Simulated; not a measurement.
Debugging an equation of state with a fit of SnO, space group P4/nmm (the DFT code, driven from Python).

`eos.py`:
```python
import dft as az
import numpy as np

VECTORS = np.array([
    [3.7986, 0.0, 0.0],
    [0.0, 3.7986, 0.0],
    [0.0, 0.0, 4.8408],
])
SITES = [
    ("Sn", (0.5, 0.0, 0.2369)),
    ("Sn", (0.0, 0.5, 0.7631)),
    ("O", (0.0, 0.0, 0.0)),
    ("O", (0.5, 0.5, 0.0)),
]


def build(cell):
    crystal = az.Crystal(lattice=az.Lattice.of(cell))
    for symbol, position in SITES:
        crystal = crystal.atom(symbol, position)
    return crystal

volumes, energies = [], []
for scale in np.linspace(0.88, 1.12, 7):
    cell = VECTORS * scale ** (1 / 3)
    model = (
        build(cell).calculation()
        .functional("pbe")
        .occupations("fixed")
        .basis(500)
        .kpoints(6, 6, 4)
    )
    rep = model.run().report
    volumes.append(abs(np.linalg.det(cell)) / len(SITES))
    energies.append(rep["free_energy_ev"] / len(SITES))
    print(f"V = {volumes[-1]:8.4f} A^3/atom  F = {energies[-1]:.5f} eV/atom")

x = np.array(volumes) ** (-2 / 3)
poly = np.polynomial.Polynomial.fit(x, energies, 3).convert()
roots = poly.deriv().roots()
x0 = min((r.real for r in roots if abs(r.imag) < 1e-9 and poly.deriv(2)(r.real) > 0), key=lambda r: abs(r - x.mean()))
v0 = x0 ** -1.5
b0 = 4 / 9 * poly.deriv(2)(x0) * v0 ** (-7 / 3) * 160.21766
b1 = 4 + 2 / 3 * x0 * poly.deriv(3)(x0) / poly.deriv(2)(x0)
print(f"V0 = {v0:.4f} A^3/atom, B0 = {b0:.1f} GPa, dB/dP = {b1:.2f}")
```

`python eos.py` gives:
```text
RunWarning: iter 1: σ=0 fill of 20 bands saw a band overlap (occupied 12.5768 eV > unoccupied 12.1183 eV) — on an unconverged iterate often a transient of an unconverged empty band; one that stands [...]
RunWarning: the bands overlap at the fill by count (20 filled at each k-point of a channel): the highest filled level, 12.585049 eV at k-index 0, stands 0.4737 eV over the lowest empty one, 12.111323 [...]
V =  15.3669 A^3/atom  F = -3295.67403 eV/atom
V =  16.0654 A^3/atom  F = -3295.75605 eV/atom
V =  16.7639 A^3/atom  F = -3295.80973 eV/atom
V =  17.4624 A^3/atom  F = -3295.84054 eV/atom
V =  18.1609 A^3/atom  F = -3295.85281 eV/atom
V =  18.8594 A^3/atom  F = -3295.85005 eV/atom
V =  19.5579 A^3/atom  F = -3295.83508 eV/atom
V0 = 18.3648 A^3/atom, B0 = 85.0 GPa, dB/dP = 4.44
```
(Warnings from the package without file and line, shortened, repeats left out.)

The script ran to its end, but the result can't be trusted. Why?

The fault: fixed occupations, though the bands overlap at this level of theory. The correction:

```diff
--- before
+++ after
@@ -28,3 +28,3 @@
         .functional("pbe")
-        .occupations("fixed")
+        .occupations("fermi_dirac", width=0.1)
         .basis(500)
```

With that change:

`python eos.py` gives:
```text
V =  15.3669 A^3/atom  F = -3295.67804 eV/atom
V =  16.0654 A^3/atom  F = -3295.75879 eV/atom
V =  16.7639 A^3/atom  F = -3295.81144 eV/atom
V =  17.4624 A^3/atom  F = -3295.84153 eV/atom
V =  18.1609 A^3/atom  F = -3295.85337 eV/atom
V =  18.8594 A^3/atom  F = -3295.85037 eV/atom
V =  19.5579 A^3/atom  F = -3295.83526 eV/atom
V0 = 18.3497 A^3/atom, B0 = 84.2 GPa, dB/dP = 4.46
```

Absolute energies stand on the zero of these potentials, so only differences at equal settings mean something. Shape and fractional positions are held along the curve, so the bulk modulus is an upper value where they are free to relax, by a factor of two or more in layered or hydrogen-bonded cells. The structure is a deposited one; some such entries were measured under pressure or heat, so a shift against it needn't be the functional's error alone. Timing: 15 s on 1 thread of AMD EPYC 7B13 (Zen 3), on a shared host, peak memory 0.45 GiB.
